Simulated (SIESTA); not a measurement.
NaTiO2: equation of state with LDA

Crystal: NaTiO2.

```
Ti Na O
1.0
     1.50659    0.86983    5.39905
    -1.50659    0.86983    5.39905
     0.00000   -1.73966    5.39905
Ti Na O
1 1 2
Direct
  0.50000 0.50000 0.50000
  0.00000 0.00000 0.00000
  0.23620 0.23620 0.23620
  0.76380 0.76380 0.76380
```

The cell comes from a database or a generator and needn't be the stable form of this composition.

```json
{"Program": "SIESTA 5.4.2", "Task": "equation of state", "Functional": "LDA", "Potentials or basis": "PseudoDojo 0.4 standard (LDA files)", "Basis": "DZP (energy shift 0.003 Ry; two zetas on semicore shells)", "Grid cutoff": "800 Ry", "Energy shift": "0.003 Ry", "k mesh": "10 × 10 × 10", "Occupations": "fermi-dirac, width 0.05 eV", "Spin": "no spin polarisation"}
```

- Equilibrium volume: 10.13 Å³/atom
- Bulk modulus at fixed shape and positions: 189 GPa
- Pressure derivative of the bulk modulus: 4.4

Energy against volume, from the lowest point:
```tsv
volume (Å³/atom)	energy (meV/atom)
9.976	1.21
10.188	0.00
10.401	3.88
10.613	12.30
10.825	24.78
11.038	40.90
```

All runs of the series together: 35 min on 1 thread of AMD EPYC 9R45 96-Core Processor (Zen 5) (shared host).

Caveat: the cell was scaled at fixed shape and fractional positions, which overstates the stiffness of a crystal with free parameters, most of all of layers and chains; the basis of atomic orbitals isn't converged, which shifts pressures, moduli and gaps.
